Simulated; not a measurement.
Runs of the program on LuH2. The structure is cubic, space group Fm-3m (No. 225). The conventional cell has a = 5.033 Å, b = 5.033 Å, c = 5.033 Å, α = 90.00°, β = 90.00°, γ = 90.00°. Lu (site symmetry m-3m) is surrounded by 8 H at 2.18 Å. H (site symmetry -43m) is surrounded by 4 Lu at 2.18 Å.

| task | level | spin | cell | k mesh | cutoff (eV) | smearing | points for each segment of the path | gap on the mesh (eV) | pressure (GPa) | relaxed volume (Å³/atom) |
| --- | --- | --- | --- | --- | --- | --- | --- | --- | --- | --- |
| band structure | BLYP | off | as given | 9 × 9 × 9 | 420 | fermi-dirac 0.05 eV | 14 | none | 2.0 | - |
| single point | PBE | off | as given | 9 × 9 × 9 | 420 | gaussian 0.014 eV | - | none | -0.7 | - |
| band structure | r2SCAN | SOC, no magnetisation | as given | 7 × 7 × 7 | 500 | fermi-dirac 0.05 eV | 14 | none | -2.6 | - |
| relaxation of cell and atoms | revPBE | off | relaxed | 9 × 9 × 9 | 420 | fermi-dirac 0.05 eV | - | - | 0.0 | 10.76 |
| single point | PBE | off | as given | 9 × 9 × 9 | 420 | gaussian 0.015 eV | - | none | -0.7 | - |
| band structure | revPBE | off | as given | 9 × 9 × 9 | 420 | fermi-dirac 0.05 eV | 14 | none | 1.1 | - |
| band structure | r2SCAN | off | as given | 9 × 9 × 9 | 500 | fermi-dirac 0.05 eV | 14 | none | (b) | - |
| single point | PBE | off | as given | 9 × 9 × 9 | 420 | gaussian 0.012 eV | - | none | -0.7 | - |
| single point | PBE | off | as given | 9 × 9 × 9 | 420 | gaussian 0.013 eV | - | none | -0.7 | - |
| relaxation of cell and atoms | BLYP | off | relaxed | 9 × 9 × 9 | 420 | fermi-dirac 0.05 eV | - | none | 0.0 | (a) |

Alike in all rows: potentials or basis built-in PAW.

Task: Fill in the values left out.

Result: (a) 10.86; (b) -2.2.

Caveats: the PAW data sets come from PBE, with cores solved anew for the run's functional, which leaves a small shift of forces and pressure (some runs); spin-orbit coupling is left out, which moves the levels of the heavy elements (some runs); the plane-wave basis is chosen anew once the cell has moved, so the energies of steps on either side of that aren't comparable (some runs).

A k mesh can miss the band edges, and rows without SOC leave out spin-orbit coupling on Lu.

A gap of «none» marks a metal or a gap under the smearing width.

Wall times with 3 atoms in the input: PBE single point (4 runs), 0.34 to 0.44 s each; BLYP band structure, 0.82 s; revPBE band structure, 1 s; revPBE cell relaxation, 1.3 s; r2SCAN band structure, 1.3 s; BLYP cell relaxation, 1.8 s; r2SCAN band structure with spin-orbit coupling, 8.6 s. They ran on 2 threads of AMD EPYC 9R45 (Zen 5). Launch command: `dft run input.yaml --threads 2 --pin off --max-ram 5632MiB --backend cpu --events-out ev --progress --plain --runs-dir out`. Each time covers all that its run computed. The hosts were shared with other jobs. The program was a development build.
